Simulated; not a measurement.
The system is CaSi.

```xyz
4
Lattice="2.2950 -5.3975 0.0000 2.2950 5.3975 0.0000 0.0000 0.0000 3.9100" Properties=species:S:1:pos:R:3 pbc="T T T"
Ca    2.2950    1.5113    0.9775
Ca    2.2950   -1.5113    2.9325
Si    2.2950    4.6418    0.9775
Si    2.2950   -4.6419    2.9325
```

```yaml
Program: an electronic-structure code
Task: single point
Functional: PBEsol
Potentials_or_basis: built-in PAW
Cutoff: "420 eV (not typed: the program's choice for these potentials)"
k_mesh: 6 × 6 × 7
Occupations: fermi-dirac, width 0.05 eV
Spin: no spin polarisation
```

On this cell: pressure -2.7 GPa; largest force 0.199 eV/Å; band gap on the k mesh none (metal or under the smearing width).

The same run follows on a disturbed copy (atoms moved at random, drawn with an rms of 0.05 Å):

```
Ca Si
1.0
     2.29500   -5.39750    0.00000
     2.29500    5.39750    0.00000
     0.00000    0.00000    3.91000
Ca Si
2 2
Direct
  0.36082 0.64946 0.25669
  0.64103 0.35736 0.73773
  0.05106 0.91726 0.25660
  0.92161 0.06747 0.74186
```

Task: What changes?

Result: The energy (extrapolated to zero smearing) moves by +11.5 meV/atom; pressure -2.7 GPa; largest force 0.522 eV/Å; band gap on the k mesh none (metal or under the smearing width).

Forces in eV/Å, atoms in the order of the input:
```
Ca  -0.204 -0.228 -0.183
Ca  -0.152  0.322  0.216
Si   0.233  0.161 -0.439
Si   0.123 -0.255  0.406
```

Stress tensor (GPa, compression positive):
```
-2.82 -0.08 -0.02
-0.08 -2.64  0.43
-0.02  0.43 -2.56
```

Caveats: the PAW data sets come from PBE, with cores solved anew for the run's functional, which leaves a small shift of forces and pressure.

Cost: of two timed runs behind this (PBEsol single point; inputs of 4 atoms), the shorter needed 3.8 s of wall time and the longer 13 s, on one thread of Intel Xeon at 2.3 GHz. Launch command: `dft run input.yaml --threads 1 --pin off --max-ram 3584MiB --backend cpu --events-out ev --progress --plain --runs-dir out`. The hosts were shared with other jobs. The program was a development build.
